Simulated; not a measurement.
TaP: strain energy, fitted

TaP, P-6m2, a = 3.282 Å, c = 3.317 Å. The structure is a Materials Project entry; whether it is the stable form wasn't checked. The program: PBEsol, PAW, 420 eV, Γ-centred 15×15×12 mesh on 2 atoms, Gaussian smearing 0.10 eV; no spin polarisation. Series: strain along c alone, the other axes held, atoms fixed by symmetry; x is the strain in per cent. y is the free energy over the unstrained cell, V0 = 15.472 Å³/atom.

```
x (%) y (meV/atom)
 -3.0             ?
 -2.0          8.83
 -1.0          2.14
  0.0          0.00
  1.0          2.15
  2.0          8.42
  3.0         18.61
```

**Question.** Fit y = c2 x² + c3 x³ to the other rows, turn c2 into a modulus, and predict the missing energy.

**Answer.** Least squares on the rows shown. y = 2.1523 x² − 0.027721 x³. In eV per unit strain² c2 is 21.52; this is C33 with relaxed ions (E = ½ C33 V0 ε²): 2 × 21.52 × 160.2 / (15.472) = 446 GPa. The unstrained cell keeps some stress along the strain, worth a slope of 0.04 meV/atom per %, which the form leaves out. At x = -3.0 the fit asked for gives 20.12 meV/atom. The run gave 20.40 meV/atom, so the fit is 0.28 meV/atom too low, 1.4 % of the span of the series, against an rms of 0.03 meV/atom on the fitted rows. The row lies outside the fitted range. With a term in x⁴ added, a fit to the same known rows predicts 19.99 meV/atom, further off still.

Spin–orbit coupling is left out, which can shift energies with elements as heavy as these.

Run times: 7 of the runs behind this (PBEsol single point; inputs of 2 atoms) needed 7.3 to 16 s of wall time each (median 12 s), on one thread (processor not recorded). The program was a development build.
